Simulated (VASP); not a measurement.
# ZnCu: 3 changes to a working input (relaxation of the cell)

ZnCu, P1 (no. 1), 2 atoms in the cell. PBE, relaxation of the cell; PAW potentials Zn, Cu (PBE set).

The cell is changed on purpose: volume scaled by 1.06, cell strained at random, atoms moved.

This input works:

INCAR.step1:
```
PREC = Accurate
ENCUT = 400
EDIFF = 1E-7
ISMEAR = 1
SIGMA = 0.1
LREAL = False
LASPH = True
NELM = 100
ALGO = Normal
LWAVE = False
LCHARG = False
IBRION = 2
NSW = 60
ISIF = 3
EDIFFG = -0.01
POTIM = 0.5
KPAR = 8
```

INCAR.step3, as INCAR.step1 but for:
```
- IBRION = 2
- NSW = 60
- ISIF = 3
- EDIFFG = -0.01
- POTIM = 0.5
+ NSW = 0
+ ISIF = 2
```

KPOINTS:
```
k-points
0
Gamma
  9 9 9
```

POSCAR.step1:
```
ZnCu
1.0
    3.0152120000     -0.0086760000     -0.0037210000
   -0.0086760000      3.0353830000      0.0185120000
   -0.0037210000      0.0185120000      3.0158960000
Zn Cu
1 1
Direct
    0.5096970000      0.4995080000      0.4993180000
   -0.0096970000      0.0004920000      0.0006820000
```

POSCAR.step3:
```
ZnCu
1.0
    2.9564521412      0.0001729340     -0.0000196664
    0.0002599924      2.9817974745     -0.0006493142
   -0.0000159382     -0.0004843289      2.9580439643
Zn Cu
1 1
Direct
    0.5001581795      0.4999466592      0.4999655126
    0.9998418205      0.0000533408      0.0000344874
```

Commands (each step's output is kept before the next begins):
```
cat potpaw_PBE.64/Zn/POTCAR potpaw_PBE.64/Cu/POTCAR > POTCAR
cp INCAR.step1 INCAR
cp POSCAR.step1 POSCAR
mpirun -np 8 vasp_std > vasp.out
cp CONTCAR POSCAR
mpirun -np 8 vasp_std > vasp.out
cp CONTCAR POSCAR
cp INCAR.step3 INCAR
cp POSCAR.step3 POSCAR
mpirun -np 8 vasp_std > vasp.out
```

Change A:

```
(steps 1 and 2)
- ISIF = 3
+ ISIF = 2
```

Change B:

```
(steps 1 and 2)
- NSW = 60
+ NSW = 4
```

Change C:

```
(all steps)
- PREC = Accurate
- ENCUT = 400
+ PREC = Low
+ ENCUT = 250
```

How does each of the changed runs end?

## Answer

- A: The run ends normally, but its results are wrong: volume 13.8 in place of 13.04 Å³/atom; cell lengths a, b, c off by up to 2 % of the largest value. Cell kept fixed (ISIF = 2) though it was to relax.
- B: NSW stops the run before it has reached its goal. Too few ionic steps.
- C: The run ends normally, but its results are wrong: volume 11.6 in place of 13.04 Å³/atom; cell lengths a, b, c off by up to 4.2 % of the largest value. Cell relaxed at a low cutoff.

ISIF = 2 moves the atoms and never the cell.
NSW ends the run before it has reached its goal, and VASP stops without an error.

The working inputs serve as the yardstick here. Their own meshes and cutoffs needn't be converged.

Cost: 5 timed runs behind this (inputs of 2 atoms; 1 unconverged or failed) lasted 98 s to 79 min of wall time each (median 2.5 min), on 8 MPI ranks of AMD EPYC 7R43 (Zen 3). For example: PBE relaxation, 79 min. The hosts were shared with other jobs.
